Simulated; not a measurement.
## Convergence of FeCo$_{3}$ with the k-point mesh

Method: DFT PBE, scalar-relativistic, plane waves, PAW.

```
Fe Co
1.0
     3.53570    0.00000    0.00000
     0.00000    3.53570    0.00000
     0.00000    0.00000    3.53570
Fe Co
1 3
Direct
  0.00000 0.00000 0.00000
  0.50000 0.50000 0.00000
  0.50000 0.00000 0.50000
  0.00000 0.50000 0.50000
```

```json
{"plane-wave cutoff": "420 eV", "occupation rule": "Gaussian smearing, 0.1 eV", "list of starting moments (μB, in atom order)": "2.88 1.85 1.85 1.85", "check for lower electronic states after the SCF": "on"}
```

The atoms are held and the k-point mesh is swept. Energies are extrapolated to zero smearing and count from the reference run, 18×18×18. The cell isn't necessarily relaxed at this level. The meshes are Γ-centred. Pressure is positive in compression.

Times are rough; the reference took 71 s on 1 thread of Arm Neoverse V2, with other jobs on the host, peak memory 0.92 GiB.

Problem. One run gave ΔE = 1290 meV/atom and P = 26.89 GPa. Which k-point mesh did it use, of 1×1×1, 2×2×2, 4×4×4, 6×6×6, 8×8×8, 10×10×10, 12×12×12, 14×14×14, 16×16×16?

Solution. 1×1×1. All runs:

```
    mesh  ΔE (meV/atom) P (GPa) cell moment (μB) irreducible points wall time (s)
   1×1×1           1290    26.89             11.00                   1            1.7
   2×2×2            132     3.52              7.75                   4            3.2
   4×4×4          -5.66     3.18              7.84                  10            4.5
   6×6×6           7.18     2.64              7.61                  20            7.9
   8×8×8          -0.77     1.28              7.37                  35             13
10×10×10          -0.25     1.82              7.47                  56             20
12×12×12           0.53     1.57              7.41                  84             29
14×14×14          -0.05     1.46              7.40                 120             38
16×16×16          -0.14     1.67              7.44                 165             53
18×18×18           0.00     1.57              7.42                 220             71
```

The check for lower electronic states wasn't made in the runs 1×1×1, 2×2×2. Moments started parallel; other magnetic orders weren't tried and can lie lower.